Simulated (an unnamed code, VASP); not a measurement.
## One calculation of AlGaN2, two programs

```
Al Ga N
1.0
     3.16827    3.16827   -4.46314
    -3.16827    3.16827    4.46314
     3.16827   -3.16827    4.46314
Al Ga N
4 4 8
Direct
  0.50000 0.50000 0.50000
  0.50000 0.00000 0.00000
  0.00000 0.00000 0.50000
  0.00000 0.50000 0.00000
  0.50000 0.50000 0.00000
  0.50000 0.00000 0.50000
  0.00000 0.00000 0.00000
  0.00000 0.50000 0.50000
  0.25000 0.36914 0.61914
  0.25000 0.86914 0.11914
  0.75000 0.86914 0.61914
  0.75000 0.36914 0.11914
  0.75000 0.38086 0.63086
  0.75000 0.88086 0.13086
  0.25000 0.88086 0.63086
  0.25000 0.38086 0.13086
```

Alike in both runs: task single point; functional PBE; k mesh 3 × 3 × 3; occupations gaussian, width 0.01 eV; no spin polarisation.

|  | VASP | unnamed code |
| --- | --- | --- |
| version | VASP 6.6.1 | unnamed code |
| potentials or method | VASP PAW PBE potentials, release 64 (Al, Ga_d, N) | scalar-relativistic, plane waves, PAW |
| plane-wave cutoff (eV) | 520 | 420 |
| valence electrons in the cell | 104 | 104 |

VASP gave:

```
gap on the k mesh at the Fermi level (eV) : 2.65
least direct gap on the mesh (eV)         : 2.65
pressure (GPa)                            : -0.1
rms of the force components (eV/Å)        : 0.010
```

**Question.** Which values does the unnamed code return?

**Answer.** gap on the k mesh at the Fermi level (eV): 2.64; least direct gap on the mesh (eV): 2.64; pressure (GPa): 0.0; rms of the force components (eV/Å): 0.001.

Atom by atom the forces differ by 0.010 eV/Å (rms over components).

Caveats: the k mesh is coarse (spacing up to 0.47 Å⁻¹), so the values aren't converged.

Time and hardware:

- unnamed code: 3.3 s of wall time on 4 threads of an Arm Neoverse V1, started by `dft run input.yaml --threads 4 --pin off --max-ram 8192MiB --backend cpu --events-out ev --progress --plain --runs-dir out`.

Each time is that of a single run on a host shared with other jobs, which can slow it. A run may also have computed things that aren't shown. The unnamed code was a development build. These times show the scale of the cost.
